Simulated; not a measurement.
SiO2:

```
Si O
1.0
     5.06907    0.00000    0.00000
    -2.53454    4.38995    0.00000
     0.00000    0.00000    8.55849
Si O
4 8
Cartesian
  0.0000 2.9266 3.7411
  0.0000 2.9266 0.5381
  2.5345 1.4633 4.8174
  2.5345 1.4633 8.0204
  2.1354 0.0000 0.0000
  0.0000 2.9266 2.1396
  2.5345 1.4633 6.4189
  -1.4668 2.5406 4.2792
  1.4668 2.5406 0.0000
  2.9337 0.0000 4.2792
  1.0677 1.8493 4.2792
  -1.0677 1.8493 0.0000
```

The cell comes from a database or a generator and needn't be the stable form of this composition.

Base run:

```yaml
Program: an electronic-structure code
Functional: PBE
Potentials_or_basis: all-electron LAPW, scalar-relativistic
Cutoff: 518 eV (chosen from the basis error)
Basis_error_allowed: 0.002 eV/atom
k_mesh: 6 × 6 × 3
Occupations: fermi-dirac, width 0.05 eV
Spin: no spin polarisation
```

Its results: band gap on the k mesh 5.62 eV, indirect (least direct gap 5.63 eV); pressure 4.1 GPa; largest force 0.252 eV/Å.

Problem. The run is repeated on the same cell with these changes: functional from PBE to r2SCAN. What comes out?

Solution. Band gap on the k mesh 6.21 eV, indirect (least direct gap 6.22 eV); pressure 0.1 GPa; largest force 0.034 eV/Å.

r2SCAN gives the wider gap, since meta-GGAs in the generalised Kohn-Sham scheme recover part of the derivative discontinuity.

A k mesh can miss the band edges.

Of two timed runs behind this (inputs of 12 atoms), the shorter needed 3.2 min of wall time and the longer 3.8 min, on 8 threads of AMD EPYC (Zen 3). Of these: r2SCAN band structure, 3.2 min. Launch command: `dft run input.yaml --threads 8 --pin off --max-ram 24576MiB --backend cpu --events-out ev --progress --plain --runs-dir out`. The hosts were shared, so the times are rough. The program was a development build.
